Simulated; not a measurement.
**EuGa4: the effect of functional**

EuGa4:

```
Eu Ga
1.0
    -2.21000    2.21000    5.36000
     2.21000   -2.21000    5.36000
     2.21000    2.21000   -5.36000
Eu Ga
1 4
Direct
  0.00000 0.00000 0.00000
  0.62000 0.62000 0.00000
  0.38000 0.38000 0.00000
  0.25000 0.75000 0.50000
  0.75000 0.25000 0.50000
```

Alike in all runs:

```yaml
Program: an electronic-structure code
Task: band structure
Potentials_or_basis: built-in PAW
k_mesh: 9 × 9 × 9
Occupations: fermi-dirac, width 0.05 eV
Spin: collinear spin, ferromagnetic start
Starting_moments: "[7.0, 0.0, 0.0, 0.0, 0.0] μB"
```

One run gave: pressure -5.7 GPa; moment 6.87 μB; largest force 0.31 eV/Å. Which functional did it use?
A. r2SCAN
B. LDA
C. PBEsol

B.

```csv
functional,cutoff,pressure (GPa),moment (μB),largest force (eV/Å)
LDA,420 eV (not typed: the program's choice for these potentials),-5.7,6.87,0.31
PBEsol,420 eV (not typed: the program's choice for these potentials),-3.5,6.87,0.37
r2SCAN,500 eV (not typed: the program's choice for these potentials),-2.0,6.91,0.37
```

Caveats: the PAW data sets come from PBE, with cores solved anew for the run's functional, which leaves a small shift of forces and pressure; the magnetic or orbital state may not be the lowest (some runs).

Wall time of the runs with 5 atoms in the input: PBEsol band structure, 58 s; LDA band structure, 70 s; r2SCAN band structure, 2.1 min. They ran on 2 threads of Arm Neoverse V2. Each time covers all that its run computed. The hosts were shared, and the program was a development build.
